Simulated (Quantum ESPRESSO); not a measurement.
Runs of Quantum ESPRESSO 7.5 on AlP. The structure is cubic, space group F-43m (No. 216). The conventional cell has a = 5.451 Å, b = 5.451 Å, c = 5.451 Å, α = 90.00°, β = 90.00°, γ = 90.00°. P (site symmetry -43m) has 4 Al at 2.36 Å as nearest neighbours. Around Al (site symmetry -43m) lie 4 P at 2.36 Å. 

| level | form of the LDA correlation | gap on the mesh (eV) | pressure (GPa) |
| --- | --- | --- | --- |
| BLYP | - | (b) | 0.0 |
| LDA | PZ81 | 1.39 | 0.0 |
| RPBE | - | 1.76 | 0.0 |
| AM05 | - | 1.51 | 0.0 |
| PBEsol | - | (a) | 0.0 |

Alike in all rows: task relaxation of cell and atoms; potentials or basis SG15 PBE 1.2; no spin polarisation; cell relaxed to 0.3 kbar; k mesh 8 × 8 × 8; cutoff (eV) 1020; smearing fermi-dirac 0.05 eV.

**Question.** Fill in the values left out.

**Answer.** (a) 1.44; (b) 1.93.

Caveats: the potentials were made for another functional, which shifts forces and pressure.

A k mesh can miss the band edges.

Wall time of the runs with 2 atoms in the input: LDA cell relaxation, 63 s; PBEsol cell relaxation, 70 s; AM05 cell relaxation, 77 s; RPBE cell relaxation, 85 s; BLYP cell relaxation, 92 s. They ran on one thread of Arm Neoverse V2. Each time covers all that its run computed. The hosts were shared with other jobs.
